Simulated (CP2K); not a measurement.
Runs of CP2K 2026.2 on TiH2. It takes space group I4/mmm (No. 139, tetragonal). The conventional cell has a = 3.193 Å, b = 3.193 Å, c = 4.267 Å, α = 90.00°, β = 90.00°, γ = 90.00°. Ti (site symmetry 4/mmm) has 8 H at 1.92 Å as nearest neighbours. H (site symmetry -4m2) is surrounded by 4 Ti at 1.92 Å and 2 H at 2.13 Å. 

```csv
potentials or basis,gap on the mesh (eV),pressure (GPa)
"POTENTIAL_UZH Ti GTH-SCAN-q12, H GTH-SCAN-q1; DZVP-MOLOPT-SR-GTH basis",none,-1.9
"GTH_POTENTIALS Ti GTH-PADE-q12, H GTH-PADE-q1; DZVP-MOLOPT-SR-GTH basis",none,(a)
"GTH_POTENTIALS Ti GTH-PBE-q12, H GTH-PBE-q1; DZVP-MOLOPT-SR-GTH basis",none,-1.9
"POTENTIAL_UZH Ti GTH-PBE0-q12, H GTH-PBE0-q1; DZVP-MOLOPT-SR-GTH basis",none,-3.9
"GTH_POTENTIALS Ti GTH-BLYP-q12, H GTH-BLYP-q1; DZVP-MOLOPT-SR-GTH basis",none,-1.9
```

Alike in all rows: task single point; level PBE; no spin polarisation; cell as given; k mesh 12 × 12 × 12; smearing fermi-dirac 0.05 eV.

Task: Estimate the missing entries.

Result: (a) -2.6.

Caveats: the basis of atomic orbitals isn't converged, which shifts pressures, moduli and gaps; the potentials were made for another functional, which shifts forces and pressure (some runs).

A gap of «none» marks a metal or a gap under the smearing width.

Timing: 5 timed runs behind this (PBE single point; inputs of 3 atoms) needed 65 to 72 s of wall time each (median 67 s), on one thread of Arm Neoverse V2. Launch command: `OMP_NUM_THREADS=1 cp2k.psmp -i tih2_scf.inp -o tih2_scf.out`. The hosts were shared, so the times are rough.
